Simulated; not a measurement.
Runs of the program on YbSe. Symmetry: Fm-3m, No. 225, cubic system. The conventional cell has a = 5.867 Å, b = 5.867 Å, c = 5.867 Å, α = 90.00°, β = 90.00°, γ = 90.00°. Yb (site symmetry m-3m) is surrounded by 6 Se at 2.93 Å. Se (site symmetry m-3m) is surrounded by 6 Yb at 2.93 Å.

```csv
task,level,U,cell,target pressure (GPa),hubbard projectors,double counting,gap on the mesh (eV),pressure (GPa),moment (μB)
relaxation of cell and atoms,r2SCAN,-,relaxed to 30 GPa,30,-,-,none,30.0,0.00
projected density of states,r2SCAN+U,Yb f U = 5 eV,as given,-,ortho-atomic (the default),fll (the default),(b),1.3,0.00
relaxation of cell and atoms,r2SCAN,-,relaxed to 5 GPa,5,-,-,none,5.0,0.00
projected density of states,r2SCAN+U,Yb f U = 1 eV,as given,-,ortho-atomic (the default),fll (the default),none,-0.5,0.00
relaxation of cell and atoms,r2SCAN,-,relaxed to 10 GPa,10,-,-,none,10.0,0.00
projected density of states,r2SCAN+U,Yb f U = 8 eV,as given,-,ortho-atomic (the default),fll (the default),(a),2.0,0.00
relaxation of cell and atoms,r2SCAN,-,relaxed to 2 GPa,2,-,-,none,2.0,0.00
projected density of states,r2SCAN+U,Yb f U = 6 eV,as given,-,ortho-atomic (the default),fll (the default),1.18,1.6,0.00
relaxation of cell and atoms,r2SCAN,-,relaxed,0,-,-,none,0.0,0.00
projected density of states,r2SCAN+U,Yb f U = 4 eV,as given,-,ortho-atomic (the default),fll (the default),0.61,1.0,0.00
projected density of states,r2SCAN,-,as given,-,-,-,none,-1.2,0.00
projected density of states,r2SCAN+U,Yb f U = 3 eV,as given,-,ortho-atomic (the default),fll (the default),0.31,0.6,0.00
```

Alike in all rows: potentials or basis built-in PAW; spin collinear, ferromagnetic start; k mesh 8 × 8 × 8; cutoff (eV) 500; smearing fermi-dirac 0.05 eV.

Task: Fill in the values left out.

Result: (a) 1.59; (b) 0.91.

Caveats: the magnetic or orbital state may not be the lowest; spin-orbit coupling is left out, which moves the levels of the heavy elements; the PAW data sets come from PBE, with cores solved anew for the run's functional, which leaves a small shift of forces and pressure; the starting moments weren't kept; the density of states is complete only up to the lowest level of the last band computed (some runs); without U or exact exchange the f levels are misplaced, which can close gaps and shift moments and volumes (some runs); the plane-wave basis is chosen anew once the cell has moved, so the energies of steps on either side of that aren't comparable (some runs).

A k mesh can miss the band edges, and the runs leave out spin-orbit coupling on Se, Yb.

A gap of «none» marks a metal or a gap under the smearing width.

Timing: 12 timed runs behind this (inputs of 2 atoms) needed 8.2 to 28 s of wall time each (median 12 s), on 2 threads of Intel Xeon 6975P-C (Granite Rapids). Launch command: `dft run input.yaml --threads 2 --pin off --max-ram 5632MiB --backend cpu --events-out ev --progress --plain --runs-dir out`. The hosts were shared, so the times are rough. The program was a development build.
